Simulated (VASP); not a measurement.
Crystal: SbPd.

```
CELL_PARAMETERS angstrom
4.07530 0.00000 0.00000
-2.03765 3.52931 0.00000
0.00000 0.00000 5.59100
ATOMIC_POSITIONS crystal
Sb 0.33333 0.66667 0.25000
Sb 0.66667 0.33333 0.75000
Pd 0.00000 0.00000 0.00000
Pd 0.00000 0.00000 0.50000
```

* Program: VASP 6.6.1
* Task: relaxation of cell and atoms
* Functional: PBE
* Potentials or basis: VASP PAW PBE potentials, release 64 (Sb, Pd)
* Cutoff: 300 eV
* k mesh: 6 × 6 × 4
* Occupations: methfessel-paxton, width 0.1 eV
* Spin: no spin polarisation

At the start: pressure 5.4 GPa; volume 20.10 Å³/atom.

Question: How do energy, volume and symmetry change on relaxing?

Answer: Over 9 steps the energy falls by 16.0 meV/atom and the volume is 21.08 Å³/atom (+4.8 %); space group P6_3/mmc (No. 194, to 0.05 Å).

Step by step:
```
step  energy change (eV)  largest force (eV/Å)  pressure (GPa)  volume (Å³)
   1              0.0000                0.0000            5.41        80.42
   2              0.0031                0.0000           -4.60        88.58
   3             -0.0617                0.0000            0.03        84.29
   4             -0.0617                0.0000           -0.13        84.36
   5             -0.0630                0.0000           -0.13        84.38
   6             -0.0637                0.0000           -0.13        84.42
   7             -0.0638                0.0000           -0.12        84.41
   8             -0.0638                0.0000            0.17        84.18
   9             -0.0638                0.0000            0.03        84.31
```

Final structure:
```
Sb Pd
1.0
     4.11929    0.00000    0.00000
    -2.05965    3.56741    0.00000
     0.00000    0.00000    5.73694
Sb Pd
2 2
Cartesian
  0.0000 2.3783 1.4342
  2.0596 1.1891 4.3027
  0.0000 0.0000 0.0000
  0.0000 0.0000 2.8685
```

Caveat: the cutoff is under 1.25 times the usual one of these potentials, so pressure, stress and relaxed cells hold a basis-set (Pulay) error.

Timing: the PBE cell relaxation behind this (4 atoms in its input) took 36 s on one MPI rank of Intel Xeon 6975P-C (Granite Rapids). The command was `mpirun -np 1 vasp_std > vasp.out`. The host was shared with other jobs.
